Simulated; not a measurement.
Crystal: VSe2.

```
Se V
1.0
     3.35500    0.00000    0.00000
    -1.67750    2.90552    0.00000
     0.00000    0.00000    6.13400
Se V
2 1
Direct
  0.66667 0.33333 0.75000
  0.33333 0.66667 0.25000
  0.00000 0.00000 0.00000
```

Alike in all runs: program unnamed; functional PBE; potentials or basis built-in PAW; cutoff 420 eV (not typed: the program's choice for these potentials); k mesh 8 × 8 × 4; occupations fermi-dirac, width 0.05 eV.

Starts and where they ended:

```csv
start,free energy over the lowest (meV/atom),net moment (μB),site or absolute moments (μB),gap
"collinear spin, ferromagnetic start of up to 4 μB; fixed moment 4",922.1,4.00,Se +0.43; V +2.13,-
"collinear spin, ferromagnetic start of up to 0.5 μB; fixed moment 0.5",0.0,0.50,Se -0.03; V +0.49,-
"collinear spin, ferromagnetic start of up to 2.5 μB; fixed moment 2.5",322.2,2.50,Se +0.18; V +1.58,-
"collinear spin, ferromagnetic start of up to 1 μB; fixed moment 1",9.1,1.00,Se -0.05; V +0.94,-
"collinear spin, ferromagnetic start of up to 3 μB; fixed moment 3",500.3,3.00,Se +0.27; V +1.72,-
"collinear spin, ferromagnetic start of up to 2 μB; fixed moment 2",180.1,2.00,Se +0.08; V +1.43,-
"collinear spin, ferromagnetic start of up to 1.5 μB; fixed moment 1.5",67.9,1.50,Se -0.01; V +1.24,-
"collinear spin, program default start; fixed moment 0",4.4,0.00,-,-
```

All polarised runs hold their moment fixed, so the table maps the energy against it. A still lower state may exist.

Caveats: the total moment is fixed, so each spin has its own Fermi level; forces of over 1 eV/Å show positions far from the minimum, so gaps and moduli don't describe the material at rest (some runs).

Run times: 8 timed runs behind this (PBE single point; inputs of 3 atoms) took 2.7 to 7.1 s of wall time each (median 5.6 s), on 2 threads of Arm Neoverse V1. Launch command: `dft run input.yaml --threads 2 --pin off --max-ram 5632MiB --backend cpu --events-out ev --progress --plain --runs-dir out`. The hosts were shared with other jobs. The program was a development build.
